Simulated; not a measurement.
Relaxation: ThTi$_{2}$O$_{6}$

Launch command:

```bash
dft run input.yaml --threads 2 --pin off --max-ram 4096MiB --backend cpu --events-out ev --progress --plain --runs-dir out
```

Input:

```yaml
crystal:
  lattice:
    - [4.95823595, 1.93039037, 0.0]
    - [4.95823595, -1.93039037, 0.0]
    - [3.42656407, 0.0, -6.22261135]
  atoms:
    - { symbol: Ti, position: [0.822, 0.822, 0.6055] }
    - { symbol: Ti, position: [0.178, 0.178, 0.3945] }
    - { symbol: O, position: [0.298, 0.298, 0.589] }
    - { symbol: O, position: [0.702, 0.702, 0.411] }
    - { symbol: Th, position: [0.0, 0.0, 0.0] }
    - { symbol: O, position: [0.974, 0.974, 0.686] }
    - { symbol: O, position: [0.026, 0.026, 0.314] }
    - { symbol: O, position: [0.66, 0.66, 0.883] }
    - { symbol: O, position: [0.34, 0.34, 0.117] }
kpoints:
  mp_grid: { grid: [5, 5, 3], shift: [0, 0, 0] }
magnetization:
  spin_polarized: true
scf:
  occupations: { method: fermi_dirac, width: 0.0377 }
  lower_state_search: "off"
hamiltonian:
  pseudopotentials: { kind: paw }
  xc: pbe
basis:
  ecutwfc: 420
  fft_grid_basis: typed
relax:
  max_steps: 60
  cell: { p_target: 0.0 }
output:
  forces: true
  stress: true
  eigenvalues: true
  populations: true
  elf: true
  write_potential: true
  volumetric_format: npy
  dos:
    e_range: [-12, 8]
    de: 0.05
    projected: { site_lists: { O: [O], Th: [Th], Ti: [Ti] } }
  write_density: true
  bader: false
checkpoint:
  read: saved_state
```

Origin of the cell: a database entry, scaled a little.

The saved state is a converged single point of the same cell.

Output (shortened):

```
Th: projections on atomic orbitals take those of the free atom [Xe 4f14 5d10] 5f0 6s2 6p6 6d2 7s2, of charge +0.00 (hamiltonian.pseudopotentials.projection_atoms); the dataset's partial waves […]
band count auto-derived: 48 (N_el = 72.0; filled up to band 36; 45 by the electrons, moments and atoms)
Pseudopotentials: kind: paw
Pseudopotential: Ti, paw, valence charge 12, recommended cutoff 420 eV (normal), Ti.paw
Pseudopotential: O, paw, valence charge 6, recommended cutoff 420 eV (normal), O.paw
Pseudopotential: Th, paw, valence charge 12, recommended cutoff 420 eV (normal), Th.paw
Functional definition: PBE
  exchange = pbe_x(kappa = kappa, mu = beta*pi^2/3)
  correlation = pbe_c(beta = beta)
Crystal: 9 atoms, lattice volume = 119.117 Å³
Basis set: ecut = 420 eV, 2331 PW (Γ), exchange–correlation on 72×72×96 points (8 copies of the dense FFT grid, shifted against one another)
[… 11 lines left out …]
Initial density: read from a saved state, or passed on in memory by an earlier SCF of this step, an earlier step, the calling program or the single point that the run made first
Functional: x = pbe(κ = 0.804, μ = 0.219515), c = pbe(β = 0.066725)
SCF iter   1: F=—  HF=-21652.407175 eV  Δρ=1.91e-3  dr2=1.71e-3  dr2_m=0.00e0  M=0.000 μB ∫|m|=0.000 μB
SCF iter   2: F=—  HF=-21652.429002 eV  Δρ=1.36e-3  dr2=7.59e-4  dr2_m=0.00e0  M=0.000 μB ∫|m|=0.000 μB
SCF iter   3: F=—  HF=-21652.452444 eV  Δρ=2.89e-4  dr2=2.03e-4  dr2_m=0.00e0  M=0.000 μB ∫|m|=0.000 μB
SCF iter   4: F=—  HF=-21652.453133 eV  Δρ=3.59e-5  dr2=7.16e-6  dr2_m=0.00e0  M=0.000 μB ∫|m|=0.000 μB
SCF iter   5: F=—  HF=-21652.453060 eV  Δρ=2.32e-5  dr2=2.70e-6  dr2_m=0.00e0  M=0.000 μB ∫|m|=0.000 μB
SCF iter   6: F=—  HF=-21652.453062 eV  Δρ=8.25e-6  dr2=3.78e-7  dr2_m=0.00e0  M=0.000 μB ∫|m|=0.000 μB
SCF iter   7: F=-21652.453063 eV  HF=-21652.453063 eV  Δρ=3.59e-6  dr2=5.18e-8  dr2_m=0.00e0  M=0.000 μB ∫|m|=0.000 μB
relax step   1: F+E_penalty+E_count = -21652.453063 eV  Δ(F+E_penalty+E_count) = +0.000e0 eV  max|allowed force component| = 1.267e0 eV/Å  Δτ_max = 0.0000 Å  P = -1.091 GPa  Ω = 119.117 Å³  ( […]
relax step   2: F+E_penalty+E_count = -21652.546451 eV  Δ(F+E_penalty+E_count) = -9.339e-2 eV  max|allowed force component| = 9.685e-1 eV/Å  Δτ_max = 0.1039 Å  P = +6.269 GPa  Ω = 114.357 Å³ […]
relax step   3: F+E_penalty+E_count = -21652.749487 eV  Δ(F+E_penalty+E_count) = -2.030e-1 eV  max|allowed force component| = 3.342e-1 eV/Å  Δτ_max = 0.0598 Å  P = +0.280 GPa  Ω = 118.138 Å³ […]
relax step   4: F+E_penalty+E_count = -21652.767176 eV  Δ(F+E_penalty+E_count) = -1.769e-2 eV  max|allowed force component| = 1.924e-1 eV/Å  Δτ_max = 0.0277 Å  P = -0.094 GPa  Ω = 118.352 Å³ […]
relax step   5: F+E_penalty+E_count = -21652.776451 eV  Δ(F+E_penalty+E_count) = -9.274e-3 eV  max|allowed force component| = 6.608e-2 eV/Å  Δτ_max = 0.0363 Å  P = -0.057 GPa  Ω = 118.269 Å³ […]
relax step   6: F+E_penalty+E_count = -21652.776779 eV  Δ(F+E_penalty+E_count) = -3.277e-4 eV  max|allowed force component| = 1.325e-1 eV/Å  Δτ_max = 0.0265 Å  P = -0.064 GPa  Ω = 118.075 Å³ […]
relax step   7: F+E_penalty+E_count = -21652.778685 eV  Δ(F+E_penalty+E_count) = -2.234e-3 eV  max|allowed force component| = 2.809e-2 eV/Å  Δτ_max = 0.0129 Å  P = +0.051 GPa  Ω = 118.162 Å³ […]
relax step   8: F+E_penalty+E_count = -21652.778763 eV  Δ(F+E_penalty+E_count) = -7.812e-5 eV  max|allowed force component| = 2.732e-2 eV/Å  Δτ_max = 0.0040 Å  P = -0.084 GPa  Ω = 118.165 Å³ […]
relax step   9: F+E_penalty+E_count = -21652.779127 eV  Δ(F+E_penalty+E_count) = -3.641e-4 eV  max|allowed force component| = 1.276e-2 eV/Å  Δτ_max = 0.0025 Å  P = +0.016 GPa  Ω = 118.093 Å³ […]
relax step  10: F+E_penalty+E_count = -21652.779021 eV  Δ(F+E_penalty+E_count) = +1.055e-4 eV  max|allowed force component| = 3.023e-3 eV/Å  Δτ_max = 0.0018 Å  P = -0.003 GPa  Ω = 118.126 Å³ […]
relax step  11: F+E_penalty+E_count = -21652.775671 eV  Δ(F+E_penalty+E_count) = +3.350e-3 eV  max|allowed force component| = 2.911e-3 eV/Å  Δτ_max = 0.0000 Å  P = -0.041 GPa  Ω = 118.126 Å³  stress off target by 7.25e-2 GPa […]
relax step  12: F+E_penalty+E_count = -21652.775857 eV  Δ(F+E_penalty+E_count) = -1.854e-4 eV  max|allowed force component| = 1.696e-3 eV/Å  Δτ_max = 0.0008 Å  P = +0.019 GPa  Ω = 118.082 Å³ […]
relax step  13: F+E_penalty+E_count = -21652.775713 eV  Δ(F+E_penalty+E_count) = +1.431e-4 eV  max|allowed force component| = 1.691e-3 eV/Å  Δτ_max = 0.0000 Å  P = +0.018 GPa  Ω = 118.082 Å³  stress off target by 3.72e-2 GPa […]
SCF 13 converged in 5 iterations: F = -21652.775713 eV  dr2 = 3.24e-11
basis re-selected at this cell: Δ(F+E_penalty+E_count) = +1.431e-4 eV, ΔP = -0.002 GPa vs the last step (what re-selecting the basis moved, of the pressure what is left beyond the Pulay corre […]
SCF converged after 5 iterations
Magnetization: 0.0000 μB (36.0000 up, 36.0000 down)
Absolute magnetization: 0.0000 μB (∫|ρ↑−ρ↓|)
Spin contamination: 0.0000 ħ² per cell (⟨S²⟩ above its minimum at these occupations)
Per-site moments (μB) at R_I (Å): [(0.0, 0.768372), (0.0, 0.768372), (0.0, 0.817904), (0.0, 0.817904), (0.0, 0.961780), (0.0, 0.768372), (0.0, 0.768372), (0.0, 0.777148), (0.0, 0.777148)]
Free energy (F): -21652.775713 eV
Harris-Foulkes:  -21652.775713 eV  (|F-HF|=2.55e-11)
Internal energy: -21652.775713 eV  (E = F + TS)
E sigma→0 (E₀):  -21652.775713 eV
Fermi energy:    9.669649 eV
--- Per-component energies (eV) ---
  E_band       = -452.866521
  E_kinetic    = 1825.306636
  E_local      = -5002.304824  (includes V_loc(G=0)·N_el)
  E_nonlocal   = 451.086150
  E_hartree    = 1929.257941
  E_xc         = -1030.852570
  E_vxc        = -991.683616  (∫ρ·V_xc dr)
  E_paw        = -15086.620265  (= ΣΔE_a)
  E_vpaw       = -593.801529  (= ΣTr[D̂ρ^β])
  E_aug_tail   = 0.014935  (compensation charges beyond the density's cutoff)
  E_ewald      = -4738.663718
  E_smearing   = -0.000000  (= −TS)
  Σ components = -21652.775713   (vs F -21652.775713, Δ=0.00e0)
--- Forces (eV/Å), atoms counted from 1 ---
  atom   1  Ti     0.001349     0.000000    -0.001013
  atom   2  Ti    -0.001349    -0.000000     0.001013
  atom   3  O     -0.000710     0.000000     0.000774
  atom   4  O      0.000710    -0.000000    -0.000774
  atom   5  Th     0.000000     0.000000     0.000000
  atom   6  O      0.001691     0.000000    -0.000432
  atom   7  O     -0.001691    -0.000000     0.000432
  atom   8  O      0.000824     0.000000    -0.000483
  atom   9  O     -0.000824    -0.000000     0.000483
  max |Σ_I F_I| component: 2.17e-19 eV/Å
--- Stress (GPa, compression-positive) ---
        0.020438       0.000000      -0.013666
        0.000000       0.006044      -0.000000
       -0.013666      -0.000000       0.026130
  P = ⅓ Tr σ = 0.0175 GPa (0.175 kbar)
--- Relaxed structure (11 steps of the walk, 10 accepted, 2 SCFs on fresh bases) ---
  F+E_penalty+E_count = -21652.775713 eV   max|allowed force component| = 1.691e-3 eV/Å   (the final SCF, on the basis selected at the relaxed cell)
  cell:  # Å, volume = 118.0819 Å³
    - [4.972727, 1.920661, -0.010573]
    - [4.972727, -1.920661, -0.010573]
    - [3.449847, 0.0, -6.189038]
  atoms:
    - { symbol: Ti, position: [0.823332, 0.823332, 0.607350] }
    - { symbol: Ti, position: [0.176668, 0.176668, 0.392650] }
    - { symbol: O, position: [0.278624, 0.278624, 0.595197] }
    - { symbol: O, position: [0.721376, 0.721376, 0.404803] }
    - { symbol: Th, position: [1.006e-19, 1.006e-19, 0.0] }
    - { symbol: O, position: [0.974858, 0.974858, 0.689631] }
    - { symbol: O, position: [0.025142, 0.025142, 0.310369] }
    - { symbol: O, position: [0.654470, 0.654470, 0.890341] }
    - { symbol: O, position: [0.345530, 0.345530, 0.109659] }
--- Löwdin populations: 9 sites ---
  site symbol       q [e]    m [muB]
     0     Ti     10.6446     0.0000
     1     Ti     10.6446     0.0000
     2      O      6.6868     0.0000
     3      O      6.6868     0.0000
     4     Th     10.8354     0.0000
     5      O      6.5995     0.0000
     6      O      6.5995     0.0000
     7      O      6.5376     0.0000
     8      O      6.5376     0.0000
  spilling = 0.003161 (of n_electrons = 72.000000)
```

The starting structure.

Space group C2/m (No. 12); the run's cell has a = 5.321 Å, b = 5.321 Å, c = 7.104 Å, α = 63.29°, β = 63.29°, γ = 42.54°. Shortest distances: O–Ti 1.85 Å, O–Th 2.37 Å, O–O 2.44 Å, Ti–Ti 3.10 Å.

The relaxed structure.

Space group C2/m (No. 12); the run's cell has a = 5.331 Å, b = 5.331 Å, c = 7.086 Å, α = 62.88°, β = 62.88°, γ = 42.24°. Shortest distances: O–Ti 1.86 Å, O–Th 2.33 Å, O–O 2.48 Å, Ti–Ti 3.07 Å.

```
Free energy lowered by  : 35.8 meV/atom
Volume change           : -0.87 %
Final pressure          : 0.02 GPa
Relaxation steps listed : 13
Gap on the mesh         : 3.05 eV
```

Caveats: no spin-orbit coupling, though heavy elements are present; spin is on but no moment was typed; the relaxation held the start's symmetry, so the end may be a saddle point.

Time: 88 s of wall time on 2 CPU thread(s) of a shared host, from a saved density.
